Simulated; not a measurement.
HfRu: do energies and stresses tell the same story?

Method: DFT PBE, scalar-relativistic, plane waves, PAW.

Plane waves to 420 eV, a k mesh through Γ of 14×14×14 on the computed 2-atom cell and Gaussian smearing (0.10 eV); no spin polarisation.

Relaxed cell: Pm-3m, a = 3.248 Å, b = 3.248 Å, c = 3.248 Å, α = 90.00°, β = 90.00°, γ = 90.00°, 2 atoms in the primitive cell. Whether it is the stable form of this composition wasn't checked.

Energies at zero smearing and pressures from the stress tensor, at volumes with shape and atoms relaxed:
| V (Å³/atom) | E − E(first) (meV/atom) | P (GPa) |
| --- | --- | --- |
| 15.079 | 0.00 | 32.56 |
| 15.593 | -87.57 | 22.35 |
| 16.107 | -144.93 | 13.69 |
| 16.621 | -176.69 | 6.31 |
| 17.135 | -186.59 | -0.02 |
| 17.649 | -177.69 | -5.45 |
| 18.163 | -152.55 | -10.12 |
| 18.849 | -97.80 | -15.29 |

Problem. Check P = −dE/dV between neighbouring volumes, and get the bulk modulus from the pressures alone.

Solution. With 1 eV/Å³ = 160.2 GPa:
| middle V (Å³/atom) | −ΔE/ΔV (GPa) | mean P (GPa) |
| --- | --- | --- |
| 15.336 | 27.294 | 27.451 |
| 15.850 | 17.878 | 18.016 |
| 16.364 | 9.898 | 9.997 |
| 16.878 | 3.084 | 3.146 |
| 17.392 | -2.774 | -2.735 |
| 17.906 | -7.835 | -7.786 |
| 18.506 | -12.798 | -12.702 |

The two differ by 0.16 GPa at most. The mean of two end pressures misses the average over a step by about ΔV² P″/12, up to 0.14 GPa here; with that taken off 0.03 GPa remains. The stress is the derivative of the free energy, not of the energy at zero smearing, and with free energies 0.01 GPa remains. Around V = 17.135 Å³/atom, the two neighbours give B = −V ΔP/ΔV = 17.135 × 11.76 / 1.028 = 196.0 GPa, against B0 = 195.2 GPa from the Birch–Murnaghan fit of the energies.

Spin–orbit coupling is left out, which can shift energies with elements as heavy as these.

Wall-clock times with 2 atoms in the input, where recorded: PBE single point (7 runs), 5.3 to 25 s each; PBE cell relaxation, 33 s. They ran on one thread of Arm Neoverse V1. Launch command: `dft run input.yaml --threads 1 --pin off --max-ram 2560MiB --backend cpu --events-out ev --progress --plain --runs-dir out`. The times give a sense of scale, and aren't a controlled comparison. The hosts were shared, so the times are rough. The program was a development build.
